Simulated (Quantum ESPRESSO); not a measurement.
# In3Sb (Pm-3m) in Quantum ESPRESSO: equation of state

How stiff is In3Sb in PBEsol, and what volume does it want? The cell is scaled to several volumes.

All numbers are computed with Quantum ESPRESSO 7.5; they aren't measurements. Logs are shortened: lines on timing, memory, paths and dates and some standing lists are left out, and cuts for length are marked.

## 1. Starting point

Symmetry: Pm-3m, No. 221, cubic system. The conventional cell has a = 4.837 Å, b = 4.837 Å, c = 4.837 Å, α = 90.00°, β = 90.00°, γ = 90.00°. Sb (site symmetry m-3m) is surrounded by 12 In at 3.42 Å. Around In (site symmetry 4/mmm) lie 4 Sb at 3.42 Å and 8 In at 3.42 Å.

The cell comes from a database or a generator and needn't be the stable form of this composition.

## 2. Single point, PBEsol, 26.59 Å³/atom

Contents of pw.in:

```
&CONTROL
  calculation = 'scf'
  prefix = 'pwscf'
  outdir = './tmp'
  pseudo_dir = './pseudo'
  tstress = .true.
  disk_io = 'nowf'
/
&SYSTEM
  ibrav = 0
  nat = 4
  ntyp = 2
  ecutwfc = 56
  ecutrho = 448
  nbnd = 37
  occupations = 'smearing'
  smearing = 'fd'
  degauss = 0.00367493
/
&ELECTRONS
  conv_thr = 8d-10
  electron_maxstep = 120
  mixing_beta = 0.5
/
ATOMIC_SPECIES
Sb   121.7600 sb_pbesol_v1.4.uspp.F.UPF
In   114.8180 in_pbesol_v1.4.uspp.F.UPF
CELL_PARAMETERS angstrom
   4.7382207836    0.0000000000    0.0000000000
   0.0000000000    4.7382207836    0.0000000000
   0.0000000000    0.0000000000    4.7382207836
ATOMIC_POSITIONS crystal
Sb     0.0000000000    0.0000000000    0.0000000000
In     0.0000000000    0.5000000000    0.5000000000
In     0.5000000000    0.0000000000    0.5000000000
In     0.5000000000    0.5000000000    0.0000000000
K_POINTS automatic
6 6 6 0 0 0
```

Potentials or basis: GBRV 1.5 PBEsol.

The run is started by

```sh
$ OMP_NUM_THREADS=1 mpirun -n 2 pw.x -nk 2 -in pw.in > pw.out
```

pw.out:

```text
This program is part of the open-source Quantum ESPRESSO suite
     for quantum simulation of materials; please cite
         "P. Giannozzi et al., J. Phys.:Condens. Matter 21 395502 (2009);
         "P. Giannozzi et al., J. Phys.:Condens. Matter 29 465901 (2017);
         "P. Giannozzi et al., J. Chem. Phys. 152 154105 (2020);
     in publications or presentations arising from this work. More details at

     Message from routine setup:
     using ibrav=0 with symmetry is DISCOURAGED, use correct ibrav instead

     K-points division:     npool     =       2
     Subspace diagonalization in iterative solution of the eigenvalue problem:
     a serial algorithm will be used

     G-vector sticks info
     --------------------
     sticks:   dense  smooth     PW     G-vecs:    dense   smooth      PW
     Sum        2869    1433    421               115121    40651    6403

     Using Slab Decomposition

     bravais-lattice index     =            0
     lattice parameter (alat)  =       8.9539  a.u.
     unit-cell volume          =     717.8645 (a.u.)^3
     number of atoms/cell      =            4
     number of atomic types    =            2
     number of electrons       =        54.00
     number of Kohn-Sham states=           37
     kinetic-energy cutoff     =      56.0000  Ry
     charge density cutoff     =     448.0000  Ry
     scf convergence threshold =      8.0E-10
     mixing beta               =       0.5000
     number of iterations used =            8  plain     mixing
     Exchange-correlation= SLA  PW   PSX  PSC
                           (   1   4  10   8   0   0   0)

     celldm(1)=   8.953940  celldm(2)=   0.000000  celldm(3)=   0.000000
     celldm(4)=   0.000000  celldm(5)=   0.000000  celldm(6)=   0.000000

     crystal axes: (cart. coord. in units of alat)
               a(1) = (   1.000000   0.000000   0.000000 )
               a(2) = (   0.000000   1.000000   0.000000 )
               a(3) = (   0.000000   0.000000   1.000000 )

     reciprocal axes: (cart. coord. in units 2 pi/alat)
               b(1) = (  1.000000  0.000000  0.000000 )
               b(2) = (  0.000000  1.000000  0.000000 )
               b(3) = (  0.000000  0.000000  1.000000 )

     PseudoPot. # 1 for Sb read from file:
     sb_pbesol_v1.4.uspp.F.UPF
     Pseudo is Ultrasoft + core correction, Zval = 15.0
     Generated by new atomic code, or converted to UPF format
     Using radial grid of  891 points,  6 beta functions with:
                l(1) =   0
                l(2) =   0
                l(3) =   1
                l(4) =   1
                l(5) =   2
                l(6) =   2
     Q(r) pseudized with  8 coefficients,  rinner =    1.350   1.350   1.350
                                                       1.350   1.350

     PseudoPot. # 2 for In read from file:
     in_pbesol_v1.4.uspp.F.UPF
     Pseudo is Ultrasoft + core correction, Zval = 13.0
     Generated by new atomic code, or converted to UPF format
     Using radial grid of  889 points,  6 beta functions with:
                l(1) =   0
                l(2) =   0
                l(3) =   1
                l(4) =   1
                l(5) =   2
                l(6) =   2
     Q(r) pseudized with  6 coefficients,  rinner =    1.400   1.400   1.400
                                                       1.400   1.400

     atomic species   valence    mass     pseudopotential
     Sb               15.00   121.76000     Sb( 1.00)
     In               13.00   114.81800     In( 1.00)

     48 Sym. Ops., with inversion, found

   Cartesian axes

     site n.     atom                  positions (alat units)
         1        Sb     tau(   1) = (   0.0000000   0.0000000   0.0000000  )
         2        In     tau(   2) = (   0.0000000   0.5000000   0.5000000  )
         3        In     tau(   3) = (   0.5000000   0.0000000   0.5000000  )
         4        In     tau(   4) = (   0.5000000   0.5000000   0.0000000  )

     number of k points=    20  Fermi-Dirac smearing, width (Ry)=  0.0037
                       cart. coord. in units 2pi/alat
        k(    1) = (   0.0000000   0.0000000   0.0000000), wk =   0.0092593
        k(    2) = (   0.0000000   0.0000000   0.1666667), wk =   0.0555556
        k(    3) = (   0.0000000   0.0000000   0.3333333), wk =   0.0555556
        k(    4) = (   0.0000000   0.0000000  -0.5000000), wk =   0.0277778
        k(    5) = (   0.0000000   0.1666667   0.1666667), wk =   0.1111111
        k(    6) = (   0.0000000   0.1666667   0.3333333), wk =   0.2222222
[... 12 lines left out ...]
        k(   19) = (   0.3333333  -0.5000000  -0.5000000), wk =   0.0555556
        k(   20) = (  -0.5000000  -0.5000000  -0.5000000), wk =   0.0092593

     Dense  grid:   115121 G-vectors     FFT dimensions: (  64,  64,  64)

     Smooth grid:    40651 G-vectors     FFT dimensions: (  45,  45,  45)

     Initial potential from superposition of free atoms

     starting charge      48.5000, renormalised to      54.0000
     Starting wfcs are   36 randomized atomic wfcs +    1 random wfcs

     Self-consistent Calculation

     iteration #  1     ecut=    56.00 Ry     beta= 0.50
     Davidson diagonalization with overlap
     ethr =  1.00E-02,  avg # of iterations =  5.8

     total energy              =    -580.80909327 Ry
     estimated scf accuracy    <      11.64896908 Ry

     iteration #  2     ecut=    56.00 Ry     beta= 0.50
     Davidson diagonalization with overlap
     ethr =  1.00E-02,  avg # of iterations =  2.0
[... 50 lines left out ...]
     total energy              =    -584.15925359 Ry
     estimated scf accuracy    <          1.4E-09 Ry

     iteration # 10     ecut=    56.00 Ry     beta= 0.50
     Davidson diagonalization with overlap
     ethr =  2.55E-12,  avg # of iterations =  3.2

     End of self-consistent calculation

          k = 0.0000 0.0000 0.0000 (  5041 PWs)   bands (ev):

   -18.5700 -18.5700 -18.5698 -18.5698 -18.5698  -4.3364  -4.3260  -4.3260
    -4.3260  -4.1789  -4.1789  -4.0404  -4.0404  -4.0404  -3.9696  -3.9696
    -3.8804  -3.8437  -3.8437  -3.8437  -0.5222   4.9769   7.2316   7.2316
     7.2316   8.0116   8.0116  12.6234  12.6234  12.6234  14.2178  14.2178
    14.2178  16.5419  17.0192  17.0192  17.1087

          k = 0.0000 0.0000 0.1667 (  5089 PWs)   bands (ev):
[... 137 lines left out ...]
   -18.5704 -18.5703 -18.5703 -18.5682 -18.5679  -4.2743  -4.2157  -4.2157
    -4.2150  -4.1762  -4.1762  -4.1628  -4.0276  -4.0198  -4.0198  -4.0137
    -3.9986  -3.8970  -3.8950  -3.8950   1.5254   4.9331   4.9331   5.2036
     6.5862   7.3368   7.3368   7.9756  14.5165  15.4039  15.4039  17.0272
    17.3471  17.3471  18.1647  18.4171  19.7263

          k =-0.5000-0.5000-0.5000 (  5040 PWs)   bands (ev):

   -18.5704 -18.5704 -18.5704 -18.5679 -18.5679  -4.2983  -4.2275  -4.2275
    -4.2275  -4.1827  -4.1827  -4.1827  -4.0154  -4.0154  -4.0154  -3.9989
    -3.9989  -3.8765  -3.8765  -3.8765   1.7048   5.8369   5.8369   5.8369
     6.0442   6.0442   6.0442   6.9426  15.8315  15.8315  15.8315  18.4774
    18.4774  18.4774  18.5378  18.5378  20.8675

     the Fermi energy is    10.2215 ev

!    total energy              =    -584.15925359 Ry
     estimated scf accuracy    <          5.4E-11 Ry
     smearing contrib. (-TS)   =      -0.00137521 Ry
     internal energy E=F+TS    =    -584.15787838 Ry

     The total energy is F=E-TS. E is the sum of the following terms:
     one-electron contribution =    -192.17595570 Ry
     hartree contribution      =     137.75328418 Ry
     xc contribution           =    -155.69551819 Ry
     ewald contribution        =    -374.03968866 Ry

     convergence has been achieved in  10 iterations

     Computing stress (Cartesian axis) and pressure

          total   stress  (Ry/bohr**3)                   (kbar)     P=       -3.71
  -0.00002521   0.00000000   0.00000000           -3.71        0.00        0.00
   0.00000000  -0.00002521   0.00000000            0.00       -3.71        0.00
   0.00000000   0.00000000  -0.00002521            0.00        0.00       -3.71

=------------------------------------------------------------------------------=
   JOB DONE.
=------------------------------------------------------------------------------=
```

Run time: 28 s. Hardware: 2 MPI ranks of Intel Xeon 6975P-C (Granite Rapids), shared host; peak memory 0.6 GiB.

What came out:

| Item | Value |
| --- | --- |
| Free energy | -7947.8915 eV |
| Pressure | -0.4 GPa |
| Band gap on the k mesh | none (metal or under the smearing width) |

## 3. Single point, PBEsol, 27.16 Å³/atom

pw.in: that of step 2 with these lines changed.

```diff
@@ -28,5 +28,5 @@
 CELL_PARAMETERS angstrom
-   4.7382207836    0.0000000000    0.0000000000
-   0.0000000000    4.7382207836    0.0000000000
-   0.0000000000    0.0000000000    4.7382207836
+   4.7715896350    0.0000000000    0.0000000000
+   0.0000000000    4.7715896350    0.0000000000
+   0.0000000000    0.0000000000    4.7715896350
 ATOMIC_POSITIONS crystal
```

Potentials or basis: GBRV 1.5 PBEsol.

The run is started by

```sh
$ OMP_NUM_THREADS=1 mpirun -n 2 pw.x -nk 2 -in pw.in > pw.out
```

Wall time 29 s (2 MPI ranks of Intel Xeon 6975P-C (Granite Rapids), shared host); peak memory 0.62 GiB.

Results (log left out):

```
Free energy            : -7947.8822 eV
Pressure               : -1.2 GPa
Band gap on the k mesh : none (metal or under the smearing width)
```

## 4. Single point, PBEsol, 27.73 Å³/atom

pw.in: that of step 3 with these lines changed.

```diff
@@ -28,5 +28,5 @@
 CELL_PARAMETERS angstrom
-   4.7715896350    0.0000000000    0.0000000000
-   0.0000000000    4.7715896350    0.0000000000
-   0.0000000000    0.0000000000    4.7715896350
+   4.8044981896    0.0000000000    0.0000000000
+   0.0000000000    4.8044981896    0.0000000000
+   0.0000000000    0.0000000000    4.8044981896
 ATOMIC_POSITIONS crystal
```

Potentials or basis: GBRV 1.5 PBEsol.

The run is started by

```sh
$ OMP_NUM_THREADS=1 mpirun -n 2 pw.x -nk 2 -in pw.in > pw.out
```

pw.out:

```text
This program is part of the open-source Quantum ESPRESSO suite
     for quantum simulation of materials; please cite
         "P. Giannozzi et al., J. Phys.:Condens. Matter 21 395502 (2009);
         "P. Giannozzi et al., J. Phys.:Condens. Matter 29 465901 (2017);
         "P. Giannozzi et al., J. Chem. Phys. 152 154105 (2020);
     in publications or presentations arising from this work. More details at

     Message from routine setup:
     using ibrav=0 with symmetry is DISCOURAGED, use correct ibrav instead

     K-points division:     npool     =       2
     Subspace diagonalization in iterative solution of the eigenvalue problem:
     a serial algorithm will be used

     G-vector sticks info
     --------------------
     sticks:   dense  smooth     PW     G-vecs:    dense   smooth      PW
     Sum        2941    1473    429               119825    42379    6667

     Using Slab Decomposition
[... 314 lines left out ...]
    -4.7716  -4.7378  -4.7378  -4.7260  -4.6058  -4.5988  -4.5988  -4.5906
    -4.5776  -4.4895  -4.4873  -4.4873   1.0140   4.4886   4.4886   4.7209
     6.1716   6.8362   6.8362   7.4720  13.7588  14.6088  14.6088  16.2094
    16.5330  16.5330  17.3389  17.5466  19.0107

          k =-0.5000-0.5000-0.5000 (  5400 PWs)   bands (ev):

   -19.1101 -19.1101 -19.1101 -19.1080 -19.1080  -4.8342  -4.7827  -4.7827
    -4.7827  -4.7438  -4.7438  -4.7438  -4.5951  -4.5951  -4.5951  -4.5780
    -4.5780  -4.4713  -4.4713  -4.4713   1.1686   5.2842   5.2842   5.2842
     5.6664   5.6664   5.6664   6.5215  15.0123  15.0123  15.0123  17.6210
    17.6210  17.6210  17.6595  17.6595  19.8681

     the Fermi energy is     9.6218 ev

!    total energy              =    -584.15702235 Ry
     estimated scf accuracy    <          2.4E-10 Ry
     smearing contrib. (-TS)   =      -0.00128258 Ry
     internal energy E=F+TS    =    -584.15573977 Ry

     The total energy is F=E-TS. E is the sum of the following terms:
     one-electron contribution =    -200.38081752 Ry
     hartree contribution      =     140.71654449 Ry
     xc contribution           =    -155.61160526 Ry
     ewald contribution        =    -368.87986149 Ry

     convergence has been achieved in   9 iterations

     Computing stress (Cartesian axis) and pressure

          total   stress  (Ry/bohr**3)                   (kbar)     P=      -20.22
  -0.00013743   0.00000000   0.00000000          -20.22        0.00        0.00
   0.00000000  -0.00013743   0.00000000            0.00      -20.22        0.00
   0.00000000   0.00000000  -0.00013743            0.00        0.00      -20.22

=------------------------------------------------------------------------------=
   JOB DONE.
=------------------------------------------------------------------------------=
```

Run time: 28 s. Hardware: 2 MPI ranks of Intel Xeon 6975P-C (Granite Rapids), shared host; peak memory 0.62 GiB.

Results:

```
Free energy            : -7947.8612 eV
Pressure               : -2.0 GPa
Band gap on the k mesh : none (metal or under the smearing width)
```

## 5. Single point, PBEsol, 28.29 Å³/atom

pw.in: that of step 4 with these lines changed.

```diff
@@ -28,5 +28,5 @@
 CELL_PARAMETERS angstrom
-   4.8044981896    0.0000000000    0.0000000000
-   0.0000000000    4.8044981896    0.0000000000
-   0.0000000000    0.0000000000    4.8044981896
+   4.8369620000    0.0000000000    0.0000000000
+   0.0000000000    4.8369620000    0.0000000000
+   0.0000000000    0.0000000000    4.8369620000
 ATOMIC_POSITIONS crystal
```

The run is started by

```sh
$ OMP_NUM_THREADS=1 mpirun -n 2 pw.x -nk 2 -in pw.in > pw.out
```

Run time: 30 s. Hardware: 2 MPI ranks of Intel Xeon 6975P-C (Granite Rapids), shared host; peak memory 0.64 GiB.

It converged, with:

```yaml
Free_energy: -7947.8298 eV
Pressure: -2.7 GPa
Band_gap_on_the_k_mesh: none (metal or under the smearing width)
```

## 6. Single point, PBEsol, 28.86 Å³/atom

pw.in: that of step 5 with these lines changed.

```diff
@@ -28,5 +28,5 @@
 CELL_PARAMETERS angstrom
-   4.8369620000    0.0000000000    0.0000000000
-   0.0000000000    4.8369620000    0.0000000000
-   0.0000000000    0.0000000000    4.8369620000
+   4.8689957945    0.0000000000    0.0000000000
+   0.0000000000    4.8689957945    0.0000000000
+   0.0000000000    0.0000000000    4.8689957945
 ATOMIC_POSITIONS crystal
```

Potentials or basis: GBRV 1.5 PBEsol.

The run is started by

```sh
$ OMP_NUM_THREADS=1 mpirun -n 2 pw.x -nk 2 -in pw.in > pw.out
```

It took 31 s on 2 MPI ranks of Intel Xeon 6975P-C (Granite Rapids), shared host; peak memory 0.64 GiB.

Results (log left out):

| Property | Result |
| --- | --- |
| Free energy | -7947.7889 eV |
| Pressure | -3.3 GPa |
| Band gap on the k mesh | none (metal or under the smearing width) |

## 7. Single point, PBEsol, 29.42 Å³/atom

pw.in: that of step 6 with these lines changed.

```diff
@@ -28,5 +28,5 @@
 CELL_PARAMETERS angstrom
-   4.8689957945    0.0000000000    0.0000000000
-   0.0000000000    4.8689957945    0.0000000000
-   0.0000000000    0.0000000000    4.8689957945
+   4.9006135362    0.0000000000    0.0000000000
+   0.0000000000    4.9006135362    0.0000000000
+   0.0000000000    0.0000000000    4.9006135362
 ATOMIC_POSITIONS crystal
```

The run is started by

```sh
$ OMP_NUM_THREADS=1 mpirun -n 2 pw.x -nk 2 -in pw.in > pw.out
```

Wall time 30 s (2 MPI ranks of Intel Xeon 6975P-C (Granite Rapids), shared host); peak memory 0.66 GiB.

The run converged. Its results:

- Free energy: -7947.7400 eV
- Pressure: -3.9 GPa
- Band gap on the k mesh: none (metal or under the smearing width)

## 8. Single point, PBEsol, 29.99 Å³/atom

pw.in: that of step 7 with these lines changed.

```diff
@@ -28,5 +28,5 @@
 CELL_PARAMETERS angstrom
-   4.9006135362    0.0000000000    0.0000000000
-   0.0000000000    4.9006135362    0.0000000000
-   0.0000000000    0.0000000000    4.9006135362
+   4.9318284768    0.0000000000    0.0000000000
+   0.0000000000    4.9318284768    0.0000000000
+   0.0000000000    0.0000000000    4.9318284768
 ATOMIC_POSITIONS crystal
```

The run is started by

```sh
$ OMP_NUM_THREADS=1 mpirun -n 2 pw.x -nk 2 -in pw.in > pw.out
```

Run time: 30 s. Hardware: 2 MPI ranks of Intel Xeon 6975P-C (Granite Rapids), shared host; peak memory 0.68 GiB.

It converged, with:

- Free energy: -7947.6837 eV
- Pressure: -4.4 GPa
- Band gap on the k mesh: none (metal or under the smearing width)

## 9. Equation of state, PBEsol

Potentials or basis: GBRV 1.5 PBEsol.

No new run: the results of the series are fitted here.

Results:

| Property | Result |
| --- | --- |
| Equilibrium volume | 26.47 Å³/atom (rough: see the caveat) |
| Bulk modulus | 45 GPa (rough) |

Energy against volume, from the lowest point:
```csv
volume (Å³/atom),energy (meV/atom)
26.594,0.00
27.160,2.34
27.726,7.59
28.292,15.44
28.857,25.66
29.423,37.89
29.989,51.96
```

Caveat: the minimum lies near or beyond the end of the volumes run.
